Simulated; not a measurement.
Input file:

```yaml
crystal:
  lattice:
    - [4.388284059, 0.0994292562, 0.0]
    - [0.0994292562, 4.0535737838, 0.0]
    - [0.0, 0.0, 4.2212429085]
  atoms:
    - { symbol: Bi, position: [0.0, 0.0, 0.0] }
    - { symbol: Pt, position: [0.0, 0.5, 0.5] }
    - { symbol: Pt, position: [0.5, 0.0, 0.5] }
    - { symbol: Pt, position: [0.5, 0.5, 0.0] }
basis:
  ecutwfc: 420
kpoints:
  mp_grid: { grid: [8, 10, 10] }
hamiltonian:
  xc: pbesol
scf:
  occupations: { method: gaussian, width: 0.1 }
output:
  forces: true
  stress: true
  eigenvalues: true
  populations: true
```

It can be run as
```bash
dft run input.yaml --threads 1 --pin off --backend cpu --events-out ev --progress --plain --runs-dir out  # memory cap (--max-ram) not shown
```

All numbers below come from DFT PBEsol, scalar-relativistic, plane waves, PAW.

Abridged output:

```
Pseudopotentials: kind: paw
Pseudopotential: Bi, paw, valence charge 15, recommended cutoff 420 eV (normal)
Pseudopotential: Pt, paw, valence charge 18, recommended cutoff 420 eV (normal)
Functional definition: PBEsol
Crystal: 4 atoms, lattice volume = 75.047 Å³
Basis set: ecut = 420 eV, 1471 PW (Γ), exchange–correlation on 60×60×60 points (8 copies of the dense FFT grid, shifted against one another)
Bands: 42, of which v1, the nominal top of the filled ones, is band 35 counted from 1 (34 counted from 0)
Symmetry: 4 space group operations
Space group: P2/m (ITA 10), of the structure as read, at distance tolerance 4.2e-5 Å
k-points: 252 of 800
Initial density: superposition of atomic densities (neutral atoms: chi_scale 0, normalization atom), corrected by the library's trained network
Initial wavefunctions: pseudopotential atomic-orbital guess
Functional: x = pbesol(κ = 0.804, μ = 0.12345679), c = pbesol(β = 0.046)
SCF iter   1: F=—  HF=-49393.095595 eV  |F-HF|=—  |Δ(HF+E_count)|=         —  Δρ=6.49e-3  dr2=2.28e-2  ethr=1.77e-3  ⟨swp⟩=5.8  Hψ=38937  notcnv=0  defer=76
SCF iter   2: F=—  HF=-49393.091865 eV  |F-HF|=—  |Δ(HF+E_count)|=   3.73e-3  Δρ=3.33e-3  dr2=5.52e-3  ethr=3.30e-5  ⟨swp⟩=1.7  Hψ=13996  notcnv=0  defer=80
SCF iter   3: F=—  HF=-49393.090530 eV  |F-HF|=—  |Δ(HF+E_count)|=   1.34e-3  Δρ=4.94e-4  dr2=1.80e-4  ethr=8.00e-6  ⟨swp⟩=2.0  Hψ=13643  notcnv=0  defer=80
SCF iter   4: F=—  HF=-49393.090499 eV  |F-HF|=—  |Δ(HF+E_count)|=   3.03e-5  Δρ=1.17e-4  dr2=1.77e-5  ethr=2.62e-7  ⟨swp⟩=2.5  Hψ=15999  notcnv=0  defer=80
SCF iter   5: F=—  HF=-49393.090470 eV  |F-HF|=—  |Δ(HF+E_count)|=   2.99e-5  Δρ=2.85e-5  dr2=1.05e-6  ethr=2.56e-8  ⟨swp⟩=2.0  Hψ=13768  notcnv=0  defer=80
SCF iter   6: F=-49393.090469 eV  HF=-49393.090469 eV  |F-HF|=3.93e-8  |Δ(HF+E_count)|=   2.30e-7  Δρ=7.70e-6  dr2=6.55e-8  ethr=1.45e-10  ⟨swp⟩=9.4  Hψ=50823  notcnv=0
SCF 1 converged in 6 iterations: F = -49393.090469 eV  dr2 = 6.55e-8
SCF converged after 6 iterations
Free energy (F): -49393.090469 eV
Harris-Foulkes:  -49393.090469 eV  (|F-HF|=3.93e-8)
Internal energy: -49393.070979 eV  (E = F + TS)
E sigma→0 (E₀):  -49393.080724 eV
Entropy (-TS):   -0.019491 eV (-4.873 meV/atom)
Fermi energy:    18.674815 eV
--- Per-component energies (eV) ---
  E_band       = -596.566099
  E_kinetic    = 2213.922917
  E_local      = -6339.038671  (includes V_loc(G=0)·N_el)
  E_nonlocal   = 1177.094972
  E_hartree    = 2281.605555
  E_xc         = -928.389257
  E_vxc        = -1047.538486  (∫ρ·V_xc dr)
  E_paw        = -38461.245643  (= ΣΔE_a)
  E_vpaw       = -1164.210715  (= ΣTr[D̂ρ^β])
  E_aug_tail   = 0.000110  (compensation charges beyond the density's cutoff)
  E_ewald      = -9337.971656
  E_core_change = 0.950696  (= ΣΔE_core)
  E_smearing   = -0.019491  (= −TS)
--- Forces (eV/Å), atoms counted from 1 ---
  atom   1  Bi     0.00000000     0.00000000     0.00000000
  atom   2  Pt     0.00000000     0.00000000     0.00000000
  atom   3  Pt     0.00000000     0.00000000     0.00000000
  atom   4  Pt     0.00000000     0.00000000     0.00000000
--- Stress (GPa, compression-positive) ---
      -12.175098      -0.423765       0.000000
       -0.423764     -10.367467       0.000000
        0.000000       0.000000     -11.392285
  P = ⅓ Tr σ = -11.3116 GPa (-113.116 kbar)
--- Band table (eV; the first three rows and the last of 252) ---
  k-point 0: bands = ["-79.3739", "-79.3659", "-79.3515", "-33.6614", "-33.6381", "-33.6365", "-33.5695", "-33.5635", "-33.5375", "-33.4890", "-33.4812", "-33.4635", "-4.4174", "-4.4143", "-4.4086", "-4.3993", "-4.3894", "5.6610", "12.5220", "13.7950", "13.9773", "13.9951", "14.1170", "14.1224", "16.2204", "16.4074", "16.4148", "16.6849", "16.8500", "17.2499", "17.3898", "17.6840", "18.0044", "18.1301", "18.3747", "18.6129", "18.8372", "23.0937", "24.2701", "24.8371", "25.1920", "25.6939"]
  k-point 1: bands = ["-79.3736", "-79.3661", "-79.3515", "-33.6600", "-33.6348", "-33.6347", "-33.5695", "-33.5632", "-33.5383", "-33.4900", "-33.4849", "-33.4651", "-4.4165", "-4.4121", "-4.4075", "-4.3987", "-4.3891", "5.7343", "12.5579", "13.7271", "13.9967", "14.0070", "14.1200", "14.1284", "15.9230", "16.0891", "16.1256", "16.4469", "17.0322", "17.2306", "17.6370", "17.7220", "18.0530", "18.4313", "18.5582", "18.6486", "18.8607", "23.1049", "23.8385", "24.8944", "25.7385", "25.8033"]
  k-point 2: bands = ["-79.3730", "-79.3664", "-79.3518", "-33.6564", "-33.6299", "-33.6254", "-33.5694", "-33.5626", "-33.5404", "-33.4955", "-33.4931", "-33.4693", "-4.4142", "-4.4072", "-4.4048", "-4.3960", "-4.3883", "5.9424", "12.4975", "13.4360", "13.9877", "14.1368", "14.1824", "14.2062", "15.5764", "15.6253", "15.7530", "16.3148", "17.1443", "17.1977", "17.5850", "17.6277", "17.8456", "18.5867", "18.8096", "19.0364", "19.3040", "23.3878", "23.5340", "24.7473", "25.7635", "26.3544"]
  k-point 251: bands = ["-79.3704", "-79.3675", "-79.3532", "-33.6779", "-33.6599", "-33.6228", "-33.6137", "-33.5354", "-33.5062", "-33.4911", "-33.4901", "-33.4517", "-4.4238", "-4.4167", "-4.3991", "-4.3795", "-4.3617", "7.0686", "13.2247", "13.3534", "13.4753", "14.7695", "14.9809", "15.1040", "15.1717", "15.3625", "15.6747", "16.3197", "16.4714", "16.6087", "16.6787", "16.9771", "17.3686", "18.0841", "18.2215", "18.3032", "18.4229", "21.0384", "21.4703", "21.8736", "28.4675", "29.5727"]
--- Löwdin populations: 4 sites ---
  site symbol q [e]
     0     Bi     14.7518
     1     Pt     17.9436
     2     Pt     17.9324
     3     Pt     17.9355
  spilling = 0.006329 (of n_electrons = 69.000000)
```

Self-consistency was reached.

Spin–orbit coupling is left out, which can shift energies with elements as heavy as these.

Time and hardware: the PBEsol single point behind this (4 atoms in its input) took 55 s (wall time) on one thread (processor not recorded). The program was a development build.
